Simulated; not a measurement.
Wanted: the native input for a run.

- Task: relaxation of the atoms
- Functional: PBE
- Potentials or basis: built-in PAW
- Cutoff: 420 eV (not typed: the program's choice for these potentials)
- k mesh: 10 × 10 × 6
- Occupations: fermi-dirac, width 0.05 eV
- Spin: no spin polarisation

Crystal: NbRu.

```
Ru Nb
1.0
     2.34530   -1.66041    0.00000
     2.31256    1.61384    0.00000
    -0.01449    0.00014    4.23709
Ru Nb
1 1
Direct
  0.50000 0.50000 0.50000
  0.00000 0.00000 0.00000
```

The cell comes from a database or a generator and needn't be the stable form of this composition.

The cell isn't the ideal one: strained by -2 %.

These files were run (other wordings do the same):

input.yaml

```yaml
crystal:
  lattice:
    - [2.345304502, -1.6604143325, 0.0]
    - [2.312562002, 1.6138356675, 0.0]
    - [-0.0144865691, 0.0001448657, 4.2370870204]
  atoms:
    - { symbol: Ru, position: [0.5, 0.5, 0.5] }
    - { symbol: Nb, position: [0.0, 0.0, 0.0] }
hamiltonian:
  xc: pbe
  pseudopotentials: { kind: paw }
kpoints:
  mp_grid: { grid: [10, 10, 6] }
scf:
  occupations: { method: fermi_dirac, width: 0.05 }
output:
  forces: true
  stress: true
  eigenvalues: true
relax:
  f_tol: 0.01
  max_steps: 40
```

Potentials or basis: built-in PAW.

The run is started by

```console
$ dft run input.yaml --threads 2 --pin off --max-ram 5632MiB --backend cpu --events-out ev --progress --plain --runs-dir out
```

Results of the run:

```
Pressure after relaxing : -2.6 GPa
Band gap on the k mesh  : none (metal or under the smearing width)
```

Caveat: the relaxation stopped at its first step, so nothing moved; the thresholds are loose for stress.

It took 5.1 s on 2 threads of Intel(R) Xeon(R) Processor @ 2.70GHz (shared host), peak memory 0.48 GiB.
